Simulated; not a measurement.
# Y2Ti2O7: a single-point run

Aim: the field gradients at the nuclei of Y2Ti2O7, from a sound single-point run.

Method: DFT, PBE, plane-wave PAW, default files, scalar-relativistic.

## 1. The structure to begin with

It takes space group Fd-3m (No. 227, cubic). The conventional cell has a = 10.102 Å, b = 10.102 Å, c = 10.102 Å, α = 90.00°, β = 90.00°, γ = 90.00°. Y (site symmetry -3m) is surrounded by 8 O at 2.19 to 2.48 Å. Around Ti (site symmetry -3m) lie 6 O at 1.96 Å. O (site symmetry -43m) has 4 Y at 2.19 Å as nearest neighbours. O (site symmetry 2mm) has 2 Ti at 1.96 Å and 2 Y at 2.48 Å as nearest neighbours.

As a file:

```
Y Ti O
1.0
     0.00000    5.05092    5.05092
     5.05092    0.00000    5.05092
     5.05092    5.05092    0.00000
Y Ti O
4 4 14
Direct
  0.12500 0.12500 0.62500
  0.12500 0.62500 0.12500
  0.62500 0.12500 0.12500
  0.12500 0.12500 0.12500
  0.62500 0.62500 0.12500
  0.62500 0.12500 0.62500
  0.12500 0.62500 0.62500
  0.62500 0.62500 0.62500
  0.25000 0.25000 0.25000
  0.00000 0.00000 0.00000
  0.54507 0.95493 0.54507
  0.29507 0.70493 0.29507
  0.54507 0.54507 0.95493
  0.95493 0.54507 0.54507
  0.54507 0.95493 0.95493
  0.95493 0.95493 0.54507
  0.95493 0.54507 0.95493
  0.70493 0.29507 0.29507
  0.29507 0.70493 0.70493
  0.70493 0.29507 0.70493
  0.29507 0.29507 0.70493
  0.70493 0.70493 0.29507
```

## 2. The calculation

Contents of input.yaml:

```yaml
crystal:
  lattice:
    - [0.0, 5.0509196, 5.0509196]
    - [5.0509196, 0.0, 5.0509196]
    - [5.0509196, 5.0509196, 0.0]
  atoms:
    - { symbol: "Y", position: [0.125, 0.125, 0.625] }
    - { symbol: "Y", position: [0.125, 0.625, 0.125] }
    - { symbol: "Y", position: [0.625, 0.125, 0.125] }
    - { symbol: "Y", position: [0.125, 0.125, 0.125] }
    - { symbol: Ti, position: [0.625, 0.625, 0.125] }
    - { symbol: Ti, position: [0.625, 0.125, 0.625] }
    - { symbol: Ti, position: [0.125, 0.625, 0.625] }
    - { symbol: Ti, position: [0.625, 0.625, 0.625] }
    - { symbol: O, position: [0.25, 0.25, 0.25] }
    - { symbol: O, position: [0.0, 0.0, 0.0] }
    - { symbol: O, position: [0.54507462, 0.95492538, 0.54507462] }
    - { symbol: O, position: [0.29507462, 0.70492538, 0.29507462] }
    - { symbol: O, position: [0.54507462, 0.54507462, 0.95492538] }
    - { symbol: O, position: [0.95492538, 0.54507462, 0.54507462] }
    - { symbol: O, position: [0.54507462, 0.95492538, 0.95492538] }
    - { symbol: O, position: [0.95492538, 0.95492538, 0.54507462] }
    - { symbol: O, position: [0.95492538, 0.54507462, 0.95492538] }
    - { symbol: O, position: [0.70492538, 0.29507462, 0.29507462] }
    - { symbol: O, position: [0.29507462, 0.70492538, 0.70492538] }
    - { symbol: O, position: [0.70492538, 0.29507462, 0.70492538] }
    - { symbol: O, position: [0.29507462, 0.29507462, 0.70492538] }
    - { symbol: O, position: [0.70492538, 0.70492538, 0.29507462] }
kpoints:
  mp_grid: { grid: [4, 4, 4] }
scf:
  occupations: { method: gaussian, width: 2.0 }
  max_iter: 50
hamiltonian:
  xc: pbe
  pseudopotentials: { kind: paw }
output:
  forces: true
  stress: true
  populations: true
  efg:
    quadrupole_moments_barn: { Ti: 0.247, O: -0.02558 }
    contact_densities: true
```

Started as:

```console
$ dft run input.yaml --threads 1 --pin off --max-ram 2560MiB --backend cpu --events-out ev --progress --plain --runs-dir out
```

**Question.** How will this run end, and is anything wrong with its input?

The run converged and reported no error, with warnings (gradients without spin orbit). Convergence says nothing about whether the input makes sense.

Look at the input: scf.occupations.method is gaussian; scf.occupations.width is 2.0. The width is far wider than usual, so occupations near the Fermi level are blurred and the entropy term grows.

To check: set scf.occupations.method to fermi_dirac and scf.occupations.width to 0.02.

Time and hardware: of two timed runs behind this (inputs of 22 atoms), the shorter took 11 s of wall time and the longer 13 s, on one thread of AMD EPYC 9R45 (Zen 5). The hosts were shared with other jobs. The program was a development build.
